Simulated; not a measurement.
## As (R-3m): gap, valleys and masses

```
As
1.0
     1.79473    1.03619    5.06193
    -1.79473    1.03619    5.06193
     0.00000   -2.07238    5.06193
As
2
Direct
  0.78840 0.78840 0.78840
  0.21160 0.21160 0.21160
```

Conventional cell: a = 3.589 Å, b = 3.589 Å, c = 15.186 Å, α = 90.00°, β = 90.00°, γ = 120.00°. As (atom 1) has 3 As at 2.48 Å as nearest neighbours.

Computed, not measured; unless marked otherwise by r²SCAN, all-electron LAPW, scalar-relativistic. k mesh 8×8×8, fixed occupations, basis error target 1 meV/atom. The cell was relaxed by PAW under this functional, which moved its volume by +31 % from the database entry's.

Extrema are searched on a 12×12×12 mesh and refined by Newton steps; masses come from band slopes 0.005 Å⁻¹ away, 1/m* = (1/ħ²) d²E/dk², negative for holes (the finite step makes the lightest masses up to about 3 % heavy). k is in units of the reciprocal vectors.

**Question.** Where are the band edges, and is the gap direct?

**Answer.** The valence maximum lies at T (-0.500, -0.500, -0.500) and the conduction minimum at (0.005, 0.005, 0.356), so the generalised Kohn-Sham gap of 0.560 eV is indirect; the least direct gap on the mesh is 1.235 eV. A further conduction extremum at T (-0.500, -0.500, -0.500) lies 0.675 eV from the edge (1 equivalent point).

**Question.** What are the electron masses at the edge?

**Answer.** The principal masses are 0.143, 0.362, 0.627 mₑ. One valley has a density-of-states mass (m₁m₂m₃)^(1/3) = 0.319; 6 valleys give N^(2/3) times that, 1.05; the direction-averaged conductivity mass 3/Σ(1/mᵢ) is 0.264 mₑ.

**Question.** What are the hole masses at the edge?

**Answer.** The principal masses are 0.141, 3.11, 3.11 mₑ. One valley has a density-of-states mass (m₁m₂m₃)^(1/3) = 1.11; the direction-averaged conductivity mass 3/Σ(1/mᵢ) is 0.387 mₑ.

**Question.** Along the Cartesian direction y the conduction slope is 0.1045 eV·Å one step out. What is it four steps out, and what does that say?

**Answer.** 0.4165 eV·Å, 3.987 times the first; a parabola would give 4, so the band is nearly parabolic here.

**Question.** What gap does PAW give in the same cell?

**Answer.** 0.550 eV, -10 meV from the LAPW value.

**Question.** Cells strained by ±0.5 % (all lengths, zz alone, equal engineering shears γ in yz, zx, xy; ions relaxed) give deformation potentials. How do the edge levels move, in eV per unit strain against the centre of the top valence set?

**Answer.** 

```
  point                  k        side  bands  level (eV)  d/dlnV  d/dε_zz   d/dγ  split/ε_zz  split/γ
  Gamma     0.00 0.00 0.00     valence      2      -0.976   -3.49     7.24  0.00*        0.00     9.00
  Gamma     0.00 0.00 0.00  conduction      1       1.946   -8.06     5.64  0.00*           –        –
general  -0.01 -0.01 -0.36     valence      1      -1.618    1.09     6.09   0.79           –        –
general  -0.01 -0.01 -0.36  conduction      1       0.560    0.23     8.37  -0.18           –        –
general  -0.01 -0.36 -0.01     valence      1      -1.618    1.09     6.09   1.58           –        –
general  -0.01 -0.36 -0.01  conduction      1       0.560    0.23     8.37  -4.54           –        –
general  -0.36 -0.01 -0.01     valence      1      -1.618    1.09     6.09  -2.37           –        –
general  -0.36 -0.01 -0.01  conduction      1       0.560    0.23     8.37   4.71           –        –
      T     0.50 0.50 0.50     valence      1       0.000    0.00     0.00   0.00           –        –
      T     0.50 0.50 0.50  conduction      1       1.235   -7.45     7.21   0.00           –        –
      L    -0.50 0.00 0.00     valence      1      -2.015    0.78     3.99  -1.10           –        –
      L    -0.50 0.00 0.00  conduction      1       1.011   -1.25     8.82   6.19           –        –
      L    0.00 -0.50 0.00     valence      1      -2.015    0.78     3.99   1.04           –        –
      L    0.00 -0.50 0.00  conduction      1       1.011   -1.25     8.82  -6.28           –        –
      L    0.00 0.00 -0.50     valence      1      -2.015    0.78     3.99   0.07           –        –
      L    0.00 0.00 -0.50  conduction      1       1.011   -1.25     8.82   0.09           –        –
      F   -0.50 0.00 -0.50  conduction      1       1.728   -2.61     5.41  -6.74           –        –
      F   -0.50 -0.50 0.00  conduction      1       1.728   -2.61     5.41   0.69           –        –
      F   0.00 -0.50 -0.50  conduction      1       1.728   -2.61     5.41   6.05           –        –
```

Sets with another level within 0.15 eV are left out, since it mixes in under strain; the reference set stays in any case. Entries marked * vanish by symmetry to first order; what they show is the residue of the finite step. These cells use a basis error target of 0.5 meV/atom.

Limits of these numbers: no spin-orbit coupling on heavy atoms; semilocal gaps are low, and what follows the gap (onsets, screening, light masses) shifts with it; no dispersion correction, so the spacing and stiffness between layers or molecules are poor; the frozen-core PAW files of the compared runs were fitted under PBE, their cores solved anew for this functional.

Run times: 12 timed runs behind this (inputs of 2 atoms) took 4.7 s to 3 min of wall time each (median 56 s), on one thread of Intel Xeon 6975P-C (Granite Rapids). For example: r2SCAN band structure, 82 s. Launch command: `dft run input.yaml --threads 1 --pin off --max-ram 3072MiB --backend cpu --events-out ev --progress --plain --runs-dir out`. The hosts were shared with other jobs. The program was a development build.
